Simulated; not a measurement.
TlNi₂S₂

Level of theory: DFT, PBE, scalar-relativistic, collinear spin; plane waves to 420 eV with PAW datasets, Γ-centred 10×10×10 mesh, 0.05 eV Gaussian smearing; PAW files: the program's generated set soft_2.

```
Tl Ni S
1.0
    -1.90572    1.90572    6.45674
     1.90572   -1.90572    6.45674
     1.90572    1.90572   -6.45674
Tl Ni S
1 2 2
Direct
  0.00000 0.00000 0.00000
  0.75000 0.25000 0.50000
  0.25000 0.75000 0.50000
  0.34220 0.34220 0.00000
  0.65780 0.65780 0.00000
```

The chain of runs began from a cell as deposited in COD, expanded in volume.

Magnetic state: non-magnetic, site spin moments none.

Cell and atoms are those of this level's equilibrium.

The cell has space group I4/mmm (read at 0.01 Å). In it the stress is 0.00, 0.00, 0.00, 0.00, 0.00, 0.00 GPa and the largest force component 0.001 eV/Å. Each change below starts from this cell, without further relaxation. Stress is in GPa, positive in compression, in the order xx, yy, zz, yz, xz, xy; energies are counted from the cell above and are free energies with the smearing's entropy, which match forces and stress in a metal.

Task: One atom was moved along a Cartesian axis, and these forces appeared. Which atom, and about how far?
| atom | Fx (eV/Å) | Fy | Fz |
| --- | --- | --- | --- |
| Tl1 | 0.000 | -0.005 | 0.001 |
| Ni2 | 0.000 | 0.006 | -0.003 |
| Ni3 | 0.000 | -0.480 | 0.077 |
| S4 | 0.000 | 0.032 | -0.010 |
| S5 | 0.000 | 0.447 | -0.064 |

Result: Atom 3 (Ni) is moved by 0.08 Å along y; the energy changes by 18.9 meV per cell.

Task: What happens when atom 2 (Ni) is moved by 0.02 Å along z?

Result: The energy changes by 0.8 meV per cell, and the force on it along the shift is -0.076 eV/Å (−F/u = 3.78 eV/Å²). Stress: -0.12, 0.13, 0.00, 0.00, 0.00, 0.00.
```tsv
atom	Fx (eV/Å)	Fy	Fz
Tl1	0.000	0.000	0.008
Ni2	0.000	0.000	-0.076
Ni3	0.000	0.000	-0.038
S4	0.000	0.000	0.055
S5	0.000	0.000	0.050
```

Task: What stress follows from an engineering strain of 2 % in xy, atoms carried along?

Result: 0.02, 0.02, 0.00, 0.00, 0.00, -0.45 GPa; the energy changes by 2.6 meV per cell.
The change of the stress over the strain gives a clamped-atom stiffness of about 22 GPa for this component.
In a harmonic crystal the energy would rise by V(½Cε² − σ₀ε), with σ₀ the stress of the unstrained cell, = 2.6 meV, which matches.

These numbers lack spin–orbit coupling.

Run times: 4 timed runs behind this (inputs of 5 atoms) took 29 to 90 s of wall time each, on 4 threads of Arm Neoverse V2. Launch command: `dft run input.yaml --threads 4 --pin off --max-ram 7168MiB --backend cpu --events-out ev --progress --plain --runs-dir out`. The hosts were shared, and the program was a development build.
